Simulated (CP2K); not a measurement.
Crystal: TlBr.

```xyz
2
Lattice="3.9800 0.0000 0.0000 0.0000 3.9800 0.0000 0.0000 0.0000 3.9800" Properties=species:S:1:pos:R:3 pbc="T T T"
Tl    0.0000    0.0000    0.0000
Br    1.9900    1.9900    1.9900
```

- Program: CP2K 2026.2
- Task: single point
- Functional: PBE
- Potentials or basis: POTENTIAL_UZH Tl GTH-PBE-q13, Br GTH-PBE-q7; TZVP-MOLOPT-PBE-GTH basis
- Density cutoff: 6123 eV
- k mesh: 7 × 7 × 7
- Occupations: fermi-dirac, width 0.05 eV
- Spin: no spin polarisation

On this cell: pressure 1.4 GPa; largest force zero by symmetry; band gap on the k mesh 2.25 eV, direct.

The same run follows on a disturbed copy (atoms moved at random, drawn with an rms of 0.05 Å):

```xyz
2
Lattice="3.9800 0.0000 0.0000 0.0000 3.9800 0.0000 0.0000 0.0000 3.9800" Properties=species:S:1:pos:R:3 pbc="T T T"
Tl   -0.0628    0.0002    0.0514
Br    1.9593    1.9569    1.9865
```

Problem. What changes?

Solution. The energy moves by +0.5 meV/atom; pressure 1.4 GPa; largest force 0.024 eV/Å; band gap on the k mesh 2.26 eV, direct.

Forces on the atoms (eV/Å):
```
Tl   0.011 -0.011 -0.018
Br  -0.011  0.011  0.019
```

Caveats: spin-orbit coupling is left out, which as a rule narrows the gap of such compounds by several tenths of an eV; an odd mesh through Γ misses points on the zone boundary, where band edges often lie; the basis of atomic orbitals isn't converged, which shifts pressures, moduli and gaps.

Time and hardware: of two timed runs behind this (PBE single point; inputs of 2 atoms), the shorter needed 29 s of wall time and the longer 40 s, on one thread of Arm Neoverse V1. Launch command: `OMP_NUM_THREADS=1 cp2k.psmp -i tlbr_scf.inp -o tlbr_scf.out`. The hosts were shared with other jobs, which can slow a run.
